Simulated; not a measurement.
# C: equation of state with r2SCAN

Crystal: C.

```xyz
2
Lattice="2.1273 -1.2283 0.0000 2.1273 1.2283 0.0000 -1.3791 0.0000 3.5028" Properties=species:S:1:pos:R:3 pbc="T T T"
C    -0.6699    0.0000    3.5025
C     3.5455    0.0000    0.0003
```

This is a stacking variant of graphite.

```json
{
  "Program": "unnamed code",
  "Task": "equation of state",
  "Functional": "r2SCAN",
  "Potentials or basis": "all-electron LAPW, scalar-relativistic",
  "Basis error allowed": "0.001 eV/atom",
  "k mesh": "13 × 13 × 8",
  "Occupations": "fermi-dirac, width 0.05 eV",
  "Spin": "no spin polarisation"
}
```

The equilibrium volume is 9.14 Å³/atom, the bulk modulus at fixed shape and positions is 276 GPa and the pressure derivative of the bulk modulus is 3.5.

Energy against volume, from the lowest point:
| volume (Å³/atom) | energy (meV/atom) |
| --- | --- |
| 8.604 | 29.70 |
| 8.787 | 12.49 |
| 8.970 | 2.81 |
| 9.153 | 0.00 |
| 9.336 | 3.47 |
| 9.519 | 12.67 |
| 9.702 | 27.11 |

All runs of the series together: 8.2 min on 1 thread of Intel(R) Xeon(R) Processor @ 2.50GHz (Skylake/Cascade Lake), on a shared host.

Caveat: the cell was scaled at fixed shape and fractional positions, which overstates the stiffness of a crystal with free parameters, most of all of layers and chains.
